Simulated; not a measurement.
ThMg₂: eigenvalues along the path

```
Mg Th
1.0
     0.00000    4.28500    4.28500
     4.28500    0.00000    4.28500
     4.28500    4.28500    0.00000
Mg Th
4 2
Direct
  0.12500 0.12500 0.12500
  0.62500 0.12500 0.12500
  0.12500 0.12500 0.62500
  0.12500 0.62500 0.12500
  0.50000 0.50000 0.50000
  0.75000 0.75000 0.75000
```

Atom numbers follow the list: Mg1, Mg2, Mg3, Mg4, Th5, Th6.

The cell is COD entry 2310956, as deposited and not checked against the literature; nothing was relaxed.

Spin–orbit coupling is left out, though it moves levels of the heavy atoms by tenths of an eV or more.

Method: DFT, PBE, all-electron LAPW, scalar-relativistic.

Numerical set-up: a Γ-centred 6×6×6 k mesh, Fermi–Dirac smearing of 0.05 eV, basis error target 1 meV/atom, no spin polarisation.

Path points, in fractions of the reciprocal vectors: Γ (0.000, 0.000, 0.000), X (0.500, 0.000, 0.500), U (0.625, 0.250, 0.625), K (0.375, 0.375, 0.750), L (0.500, 0.500, 0.500), W (0.500, 0.250, 0.750). Levels in eV from the Fermi level; bands 35 to 56, counted from the lowest band of the run. The gap is zero.

```
# k(1/Å) point b35 b36 b37 b38 b39 b40 b41 b42 b43 b44 b45 b46 b47 b48 b49 b50 b51 b52 b53 b54 b55 b56
0.000 Γ -17.97 -17.97 -17.97 -17.51 -17.51 -17.51 -6.17 -1.46 -1.46 -1.17 -1.17 -1.17 -1.06 -0.71 -0.71 -0.71 0.51 1.41 1.41 1.41 1.44 1.44
0.092 - -17.97 -17.97 -17.96 -17.52 -17.51 -17.51 -6.13 -1.79 -1.44 -1.26 -1.17 -1.17 -0.90 -0.70 -0.70 -0.59 0.67 1.35 1.35 1.38 1.43 1.50
0.183 - -17.98 -17.98 -17.95 -17.54 -17.49 -17.49 -5.99 -2.27 -1.37 -1.29 -1.18 -1.17 -1.17 -0.65 -0.65 -0.06 0.96 1.30 1.30 1.31 1.39 1.55
0.275 - -18.00 -18.00 -17.93 -17.56 -17.47 -17.47 -5.78 -2.71 -1.69 -1.26 -1.18 -1.18 -1.06 -0.55 -0.55 0.33 1.19 1.19 1.27 1.27 1.36 1.59
0.367 - -18.03 -18.03 -17.90 -17.59 -17.45 -17.45 -5.48 -3.09 -2.04 -1.21 -1.21 -1.10 -0.95 -0.40 -0.40 0.39 1.00 1.26 1.26 1.33 1.48 1.58
0.458 - -18.05 -18.05 -17.87 -17.63 -17.43 -17.43 -5.14 -3.40 -2.30 -1.25 -1.25 -1.01 -0.90 -0.20 -0.20 0.30 0.77 1.27 1.27 1.39 1.53 1.53
0.550 - -18.06 -18.06 -17.84 -17.67 -17.41 -17.41 -4.77 -3.66 -2.43 -1.34 -1.29 -1.29 -0.66 0.03 0.03 0.41 0.49 1.24 1.24 1.38 1.44 1.44
0.642 - -18.07 -18.07 -17.80 -17.71 -17.40 -17.40 -4.42 -3.89 -2.40 -1.79 -1.32 -1.32 -0.40 0.19 0.25 0.25 0.69 1.11 1.11 1.25 1.41 1.41
0.733 X -18.08 -18.08 -17.75 -17.75 -17.40 -17.40 -4.12 -4.12 -2.18 -2.18 -1.33 -1.33 -0.11 -0.11 0.36 0.36 1.00 1.00 1.02 1.02 1.40 1.40
0.766 - -18.08 -18.08 -17.76 -17.75 -17.40 -17.40 -4.12 -4.12 -2.20 -2.17 -1.34 -1.31 -0.11 -0.09 0.36 0.36 0.91 1.01 1.03 1.10 1.40 1.40
0.798 - -18.08 -18.08 -17.76 -17.75 -17.40 -17.39 -4.12 -4.11 -2.27 -2.15 -1.38 -1.25 -0.13 -0.05 0.35 0.37 0.81 1.03 1.05 1.17 1.38 1.40
0.830 - -18.08 -18.07 -17.76 -17.74 -17.40 -17.39 -4.12 -4.10 -2.36 -2.12 -1.43 -1.16 -0.15 0.02 0.34 0.37 0.71 1.06 1.08 1.20 1.39 1.40
0.863 - -18.08 -18.07 -17.77 -17.74 -17.40 -17.39 -4.12 -4.07 -2.47 -2.07 -1.49 -1.06 -0.18 0.11 0.34 0.38 0.60 1.09 1.11 1.17 1.40 1.43
0.895 - -18.08 -18.07 -17.78 -17.73 -17.40 -17.39 -4.13 -4.04 -2.59 -2.01 -1.56 -0.94 -0.22 0.20 0.33 0.39 0.50 1.10 1.12 1.16 1.40 1.48
0.928 - -18.09 -18.07 -17.79 -17.72 -17.41 -17.39 -4.13 -4.01 -2.70 -1.94 -1.64 -0.82 -0.26 0.30 0.33 0.40 0.41 1.02 1.13 1.21 1.40 1.53
0.960 - -18.09 -18.06 -17.80 -17.70 -17.41 -17.39 -4.15 -3.97 -2.81 -1.86 -1.71 -0.70 -0.30 0.30 0.34 0.36 0.47 0.92 1.13 1.25 1.40 1.58
0.992 U -18.09 -18.06 -17.81 -17.69 -17.41 -17.39 -4.17 -3.92 -2.91 -1.78 -1.77 -0.58 -0.34 0.20 0.35 0.39 0.55 0.82 1.11 1.30 1.41 1.63
1.048 - -18.09 -18.06 -17.81 -17.69 -17.41 -17.39 -4.19 -3.90 -2.94 -1.90 -1.63 -0.62 -0.26 0.12 0.36 0.45 0.59 0.77 1.07 1.31 1.43 1.63
1.105 - -18.09 -18.06 -17.81 -17.68 -17.41 -17.39 -4.21 -3.89 -2.94 -2.01 -1.50 -0.73 -0.12 0.04 0.37 0.52 0.57 0.78 1.04 1.25 1.48 1.64
1.161 - -18.09 -18.06 -17.82 -17.68 -17.41 -17.39 -4.21 -3.88 -2.92 -2.08 -1.41 -0.82 -0.03 0.01 0.37 0.49 0.59 0.83 1.03 1.17 1.54 1.66
1.217 - -18.09 -18.06 -17.81 -17.68 -17.41 -17.39 -4.22 -3.88 -2.91 -2.10 -1.37 -0.86 -0.04 0.05 0.38 0.46 0.61 0.85 1.06 1.10 1.57 1.66
1.273 - -18.09 -18.06 -17.82 -17.68 -17.41 -17.39 -4.21 -3.88 -2.92 -2.08 -1.41 -0.82 -0.03 0.01 0.37 0.49 0.59 0.83 1.03 1.17 1.54 1.66
1.329 - -18.09 -18.06 -17.81 -17.68 -17.41 -17.39 -4.21 -3.89 -2.94 -2.01 -1.50 -0.73 -0.12 0.04 0.37 0.52 0.57 0.78 1.04 1.25 1.48 1.64
1.385 - -18.09 -18.06 -17.81 -17.69 -17.41 -17.39 -4.19 -3.90 -2.94 -1.90 -1.63 -0.62 -0.26 0.12 0.36 0.45 0.59 0.77 1.07 1.31 1.43 1.63
1.441 K -18.09 -18.06 -17.81 -17.69 -17.41 -17.39 -4.17 -3.92 -2.91 -1.78 -1.77 -0.58 -0.34 0.20 0.35 0.39 0.55 0.82 1.11 1.30 1.41 1.63
1.539 - -18.09 -18.05 -17.85 -17.65 -17.43 -17.39 -4.35 -3.74 -3.07 -1.97 -1.45 -0.45 -0.23 -0.04 0.38 0.43 0.48 0.83 0.99 1.36 1.50 1.58
1.636 - -18.08 -18.03 -17.88 -17.61 -17.44 -17.40 -4.67 -3.51 -3.00 -2.09 -1.15 -0.55 -0.19 -0.04 0.18 0.41 0.43 0.99 1.01 1.36 1.55 1.64
1.733 - -18.06 -18.01 -17.91 -17.58 -17.46 -17.42 -5.05 -3.23 -2.77 -2.15 -1.01 -0.62 -0.34 -0.19 0.19 0.34 0.56 1.08 1.16 1.36 1.50 1.59
1.830 - -18.04 -18.00 -17.94 -17.55 -17.48 -17.44 -5.41 -2.90 -2.41 -2.14 -1.05 -0.66 -0.54 -0.47 0.13 0.44 0.76 1.13 1.33 1.34 1.37 1.45
1.927 - -18.01 -17.98 -17.95 -17.54 -17.49 -17.47 -5.73 -2.52 -2.04 -1.98 -1.17 -0.73 -0.69 -0.67 -0.19 0.36 0.91 1.19 1.29 1.33 1.38 1.49
2.025 - -17.99 -17.97 -17.96 -17.52 -17.50 -17.49 -5.97 -2.11 -1.88 -1.51 -1.29 -0.91 -0.72 -0.70 -0.57 -0.08 0.91 1.27 1.28 1.39 1.39 1.52
2.122 - -17.97 -17.97 -17.96 -17.52 -17.51 -17.51 -6.12 -1.67 -1.65 -1.36 -1.19 -0.93 -0.88 -0.73 -0.71 -0.59 0.68 1.34 1.34 1.40 1.43 1.49
2.219 Γ -17.97 -17.97 -17.97 -17.51 -17.51 -17.51 -6.17 -1.46 -1.46 -1.17 -1.17 -1.17 -1.06 -0.71 -0.71 -0.71 0.51 1.41 1.41 1.41 1.44 1.44
2.298 - -17.97 -17.97 -17.97 -17.52 -17.51 -17.51 -6.14 -1.57 -1.57 -1.50 -1.04 -1.04 -0.88 -0.71 -0.71 -0.70 0.63 1.35 1.35 1.41 1.44 1.48
2.378 - -17.97 -17.97 -17.97 -17.52 -17.51 -17.51 -6.04 -1.88 -1.72 -1.72 -1.15 -0.82 -0.82 -0.68 -0.68 -0.29 0.85 1.28 1.28 1.41 1.42 1.52
2.457 - -17.98 -17.98 -17.97 -17.52 -17.50 -17.50 -5.88 -2.28 -1.85 -1.85 -1.40 -0.72 -0.72 -0.51 -0.51 0.11 1.00 1.22 1.22 1.36 1.42 1.55
2.536 - -17.99 -17.99 -17.97 -17.52 -17.48 -17.48 -5.65 -2.71 -1.95 -1.95 -1.54 -0.71 -0.71 -0.23 -0.23 0.38 1.08 1.16 1.16 1.29 1.43 1.55
2.616 - -18.00 -18.00 -17.97 -17.52 -17.47 -17.47 -5.39 -3.15 -2.02 -2.02 -1.57 -0.71 -0.71 0.04 0.04 0.27 1.12 1.12 1.26 1.30 1.44 1.55
2.695 - -18.01 -18.01 -17.98 -17.52 -17.46 -17.46 -5.08 -3.57 -2.07 -2.07 -1.51 -0.72 -0.72 -0.09 0.28 0.28 1.10 1.10 1.29 1.45 1.54 1.54
2.775 - -18.02 -18.02 -17.98 -17.52 -17.46 -17.46 -4.75 -3.97 -2.09 -2.09 -1.38 -0.73 -0.73 -0.44 0.46 0.46 1.08 1.08 1.30 1.45 1.55 1.55
2.854 L -18.02 -18.02 -17.98 -17.52 -17.46 -17.46 -4.46 -4.28 -2.10 -2.10 -1.29 -0.73 -0.73 -0.61 0.54 0.54 1.08 1.08 1.30 1.45 1.55 1.55
2.919 - -18.03 -18.02 -17.97 -17.53 -17.45 -17.45 -4.45 -4.26 -2.20 -2.10 -1.18 -0.75 -0.72 -0.60 0.53 0.53 1.00 1.07 1.35 1.43 1.53 1.57
2.984 - -18.05 -18.03 -17.94 -17.55 -17.45 -17.43 -4.43 -4.20 -2.41 -2.07 -0.96 -0.82 -0.67 -0.55 0.50 0.51 0.84 1.04 1.36 1.44 1.48 1.59
3.048 - -18.06 -18.03 -17.91 -17.58 -17.44 -17.42 -4.40 -4.11 -2.63 -2.04 -0.97 -0.80 -0.53 -0.43 0.48 0.48 0.69 0.99 1.31 1.40 1.51 1.60
3.113 - -18.08 -18.04 -17.88 -17.62 -17.43 -17.41 -4.36 -4.00 -2.81 -2.00 -1.16 -0.76 -0.30 -0.28 0.43 0.45 0.59 0.93 1.25 1.29 1.56 1.61
3.178 - -18.08 -18.05 -17.85 -17.65 -17.42 -17.40 -4.29 -3.91 -2.92 -2.00 -1.32 -0.78 -0.13 -0.11 0.42 0.42 0.56 0.88 1.17 1.18 1.57 1.63
3.243 - -18.09 -18.06 -17.81 -17.68 -17.41 -17.39 -4.22 -3.88 -2.91 -2.10 -1.37 -0.86 -0.04 0.05 0.38 0.46 0.61 0.85 1.06 1.10 1.57 1.66
3.308 - -18.08 -18.07 -17.78 -17.72 -17.40 -17.39 -4.13 -3.93 -2.77 -2.31 -1.30 -1.01 0.04 0.16 0.34 0.44 0.75 0.87 0.97 1.01 1.58 1.65
3.372 W -18.08 -18.08 -17.75 -17.75 -17.40 -17.40 -4.03 -4.03 -2.56 -2.56 -1.16 -1.16 0.12 0.12 0.38 0.38 0.87 0.87 0.93 0.93 1.61 1.61
3.418 - -18.08 -18.08 -17.75 -17.75 -17.40 -17.40 -4.03 -4.03 -2.54 -2.54 -1.17 -1.17 0.12 0.12 0.37 0.37 0.84 0.84 0.97 0.97 1.60 1.60
3.464 - -18.08 -18.08 -17.75 -17.75 -17.40 -17.40 -4.04 -4.04 -2.51 -2.51 -1.18 -1.18 0.11 0.11 0.34 0.34 0.81 0.81 1.04 1.04 1.57 1.57
3.510 - -18.08 -18.08 -17.75 -17.75 -17.40 -17.40 -4.06 -4.06 -2.45 -2.45 -1.20 -1.20 0.09 0.09 0.32 0.32 0.79 0.79 1.11 1.11 1.52 1.52
3.556 - -18.08 -18.08 -17.75 -17.75 -17.40 -17.40 -4.08 -4.08 -2.38 -2.38 -1.23 -1.23 0.04 0.04 0.33 0.33 0.79 0.79 1.17 1.17 1.46 1.46
3.601 - -18.08 -18.08 -17.75 -17.75 -17.40 -17.40 -4.10 -4.10 -2.31 -2.31 -1.26 -1.26 -0.02 -0.02 0.34 0.34 0.81 0.81 1.21 1.21 1.41 1.41
3.647 - -18.08 -18.08 -17.75 -17.75 -17.40 -17.40 -4.11 -4.11 -2.24 -2.24 -1.29 -1.29 -0.07 -0.07 0.35 0.35 0.85 0.85 1.18 1.18 1.39 1.39
3.693 - -18.08 -18.08 -17.75 -17.75 -17.40 -17.40 -4.12 -4.12 -2.19 -2.19 -1.32 -1.32 -0.10 -0.10 0.36 0.36 0.92 0.92 1.10 1.10 1.40 1.40
3.739 X -18.08 -18.08 -17.75 -17.75 -17.40 -17.40 -4.12 -4.12 -2.18 -2.18 -1.33 -1.33 -0.11 -0.11 0.36 0.36 1.00 1.00 1.02 1.02 1.40 1.40
```

The run behind this (6 atoms in its input) took 18 s on 2 threads (processor not recorded). The program was a development build.
